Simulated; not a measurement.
A plane-wave DFT run (scalar-relativistic PAW potentials unless the input names others): input and command.

```yaml
crystal:
  lattice:
    - [-3.037909873, 0.0, 0.0]
    - [1.5189549365, -2.6309071245, 0.0]
    - [0.0, 0.0, 13.8865002707]
  atoms:
    - { symbol: Ti, position: [0.6666666667, 0.3333333333, 0.9001256139] }
    - { symbol: Ti, position: [0.3333333333, 0.6666666667, 0.409127162] }
    - { symbol: Ti, position: [0.3333333333, 0.6666666667, 0.7365686257] }
    - { symbol: Ti, position: [0.6666666667, 0.3333333333, 0.2455701738] }
    - { symbol: Al, position: [0.6666666667, 0.3333333333, 0.5728478938] }
    - { symbol: Al, position: [0.3333333333, 0.6666666667, 0.0818494419] }
    - { symbol: C, position: [0.0, 0.0, 0.8183471198] }
    - { symbol: C, position: [0.0, 0.0, 0.3273486679] }
basis:
  ecutwfc: 420
  xc_grid: 2
kpoints:
  mp_grid: { grid: [15, 15, 3] }
hamiltonian:
  xc: pbesol
scf:
  occupations: { method: gaussian, width: 0.15 }
  lower_state_search: standard
output:
  forces: true
  eigenvalues: true
  stress: true
```

```bash
dft run input.yaml --threads 2 --pin off --max-ram 5120MiB --backend cpu --events-out ev --progress --plain --runs-dir out
```

Abridged log:
```
Pseudopotentials: kind: paw
Pseudopotential: Ti, paw, valence charge 12, recommended cutoff 420 eV (normal)
Pseudopotential: Al, paw, valence charge 3, recommended cutoff 420 eV (normal)
Pseudopotential: C, paw, valence charge 4, recommended cutoff 420 eV (normal)
Functional definition: PBEsol
Crystal: 8 atoms, lattice volume = 110.987 Å³
Basis set: ecut = 420 eV, 2159 PW (Γ), exchange–correlation on 48×48×192 points (8 copies of the dense FFT grid, shifted against one another)
Bands: 39, of which v1, the nominal top of the filled ones, is band 31 counted from 1 (30 counted from 0)
Symmetry: 6 space group operations
Space group: P3m1 (ITA 156), of the structure as read, at distance tolerance 4.8e-5 Å
k-points: 73 of 675 (time reversal used)
Initial density: superposition of atomic densities (neutral atoms: chi_scale 0, normalization atom), corrected by the library's trained network
Initial wavefunctions: pseudopotential atomic-orbital guess
Functional: x = pbesol(κ = 0.804, μ = 0.12345679), c = pbesol(β = 0.046)
SCF iter   1: F=—  HF=-11444.064956 eV  |F-HF|=—  |Δ(HF+E_count)|=         —  Δρ=6.07e-3  dr2=4.37e-2  ethr=1.77e-3  ⟨swp⟩=5.8  Hψ=11666  notcnv=0
SCF iter   2: F=—  HF=-11444.054868 eV  |F-HF|=—  |Δ(HF+E_count)|=   1.01e-2  Δρ=2.64e-3  dr2=9.48e-3  ethr=7.05e-5  ⟨swp⟩=2.3  Hψ=4494  notcnv=0  defer=1
SCF iter   3: F=—  HF=-11444.052700 eV  |F-HF|=—  |Δ(HF+E_count)|=   2.17e-3  Δρ=5.76e-4  dr2=5.80e-4  ethr=1.53e-5  ⟨swp⟩=2.0  Hψ=3737  notcnv=0  defer=1
SCF iter   4: F=—  HF=-11444.052628 eV  |F-HF|=—  |Δ(HF+E_count)|=   7.21e-5  Δρ=1.84e-4  dr2=9.12e-5  ethr=9.35e-7  ⟨swp⟩=2.0  Hψ=3197  notcnv=0  defer=1
SCF iter   5: F=—  HF=-11444.052592 eV  |F-HF|=—  |Δ(HF+E_count)|=   3.58e-5  Δρ=3.48e-5  dr2=4.45e-6  ethr=1.47e-7  ⟨swp⟩=2.0  Hψ=3520  notcnv=0  defer=1
SCF iter   6: F=—  HF=-11444.052592 eV  |F-HF|=—  |Δ(HF+E_count)|=   5.76e-7  Δρ=9.10e-6  dr2=2.64e-7  ethr=7.17e-9  ⟨swp⟩=2.0  Hψ=3626  notcnv=0  defer=1
SCF iter   7: F=-11444.052592 eV  HF=-11444.052592 eV  |F-HF|=1.87e-8  |Δ(HF+E_count)|=   2.17e-8  Δρ=3.45e-6  dr2=2.21e-8  ethr=1.61e-10  ⟨swp⟩=9.2  Hψ=10687  notcnv=0
SCF 1 converged in 7 iterations: F = -11444.052592 eV  dr2 = 2.21e-8
SCF converged after 7 iterations
Free energy (F): -11444.052592 eV
Harris-Foulkes:  -11444.052592 eV  (|F-HF|=1.87e-8)
Internal energy: -11444.023537 eV  (E = F + TS)
E sigma→0 (E₀):  -11444.038065 eV
Entropy (-TS):   -0.029055 eV (-3.632 meV/atom)
Fermi energy:    11.446189 eV
--- Forces (eV/Å), atoms counted from 1 ---
  atom   1  Ti     0.00000000     0.00000000     0.63125701
  atom   2  Ti     0.00000000     0.00000000     0.00257764
  atom   3  Ti     0.00000000     0.00000000    -0.03235254
  atom   4  Ti     0.00000000     0.00000000    -0.04748502
  atom   5  Al     0.00000000     0.00000000     0.01509058
  atom   6  Al     0.00000000     0.00000000    -0.73790706
  atom   7  C      0.00000000     0.00000000     0.18309871
  atom   8  C      0.00000000     0.00000000    -0.01428090
--- Stress (GPa, compression-positive) ---
       -0.539346       0.000000       0.000000
        0.000000      -0.539346       0.000000
        0.000000       0.000000      -3.585859
  P = ⅓ Tr σ = -1.5549 GPa (-15.549 kbar)
```

Apart from outputs and empty bands, the input differs from a reference run on usual settings in scf.lower_state_search: not typed → "standard"; basis.xc_grid: not typed → 2. The reference, at the same geometry (not necessarily relaxed), gave pressure -1.55 GPa, largest force 0.738 eV/Å, no gap on the mesh. This run converged in 7 SCF iterations (reference: 7) with an energy at zero smearing within 0.01 meV/atom of the reference's, pressure -1.55 GPa, largest force 0.738 eV/Å, no gap on the mesh.

The run took 12 s on 2 threads of Arm Neoverse V2, on a shared host, peak memory 0.51 GiB.